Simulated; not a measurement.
# Ga2Cu: relaxation of cell and atoms with PBE+D3(BJ)-ATM

Ga2Cu:

```xyz
3
Lattice="2.8300 0.0000 0.0000 0.0000 2.8300 0.0000 0.0000 0.0000 5.8390" Properties=species:S:1:pos:R:3 pbc="T T T"
Ga    1.4150    1.4150    4.1165
Ga    1.4150    1.4150    1.7225
Cu    0.0000    0.0000    0.0000
```

```json
{
 "Program": "unnamed code",
 "Task": "relaxation of cell and atoms",
 "Functional": "PBE",
 "Dispersion": "D3(BJ)-ATM",
 "Potentials or basis": "built-in PAW",
 "Cutoff": "420 eV (not typed: the program's choice for these potentials)",
 "k mesh": "9 × 9 × 5",
 "Occupations": "fermi-dirac, width 0.05 eV",
 "Spin": "no spin polarisation"
}
```

```yaml
Relaxed_volume: 15.28 Å³/atom
Relaxed_cell: a = 2.827 Å, b = 2.827 Å, c = 5.737 Å, α = 90.00°, β = 90.00°, γ = 90.00°
Space_group_after_relaxing_to_0.05_Å: P4/mmm (No. 123)
Energy_gained_by_relaxing: 21.3 meV/atom
Ionic_steps: 6
Pressure_after_relaxing: 0.0 GPa
Band_gap_on_the_k_mesh: none (metal or under the smearing width)
```

The path:
```tsv
step	energy change (eV)	largest force (eV/Å)	volume (Å³)
1	0.0000	0.9330	46.76
2	-0.0564	0.2990	45.91
3	-0.0642	0.0067	45.75
4	-0.0643	0.0038	45.84
5	-0.0643	0.0002	45.84
6	-0.0638	0.0003	45.84
```

Final structure:
```cif
data_structure
_symmetry_space_group_name_H-M 'P 1'
_symmetry_Int_Tables_number 1
_cell_length_a 2.8268
_cell_length_b 2.8268
_cell_length_c 5.7366
_cell_angle_alpha 90.000
_cell_angle_beta 90.000
_cell_angle_gamma 90.000
_cell_volume 45.84
loop_
_atom_site_label
_atom_site_type_symbol
_atom_site_fract_x
_atom_site_fract_y
_atom_site_fract_z
_atom_site_occupancy
Ga1 Ga 0.50000 0.50000 0.71637 1
Ga2 Ga 0.50000 0.50000 0.28363 1
Cu1 Cu 0.00000 0.00000 0.00000 1
```

Levels at points of the mesh, in eV from the Fermi level:
| k point | band 19 | band 20 | band 21 | band 22 | band 23 | band 24 | band 25 | band 26 |
| --- | --- | --- | --- | --- | --- | --- | --- | --- |
| (0.00, 0.00, 0.00) | -3.30 | -3.30 | -3.16 | -2.95 | 6.60 | 6.60 | 6.64 | 9.82 |

It took 14 s on 2 threads of Arm Neoverse V1 (shared host), peak memory 0.37 GiB.

Caveat: the plane-wave basis is chosen anew once the cell has moved, so the energies of steps on either side of that aren't comparable; pairwise dispersion overbinds metals, which lowers pressure and volume.
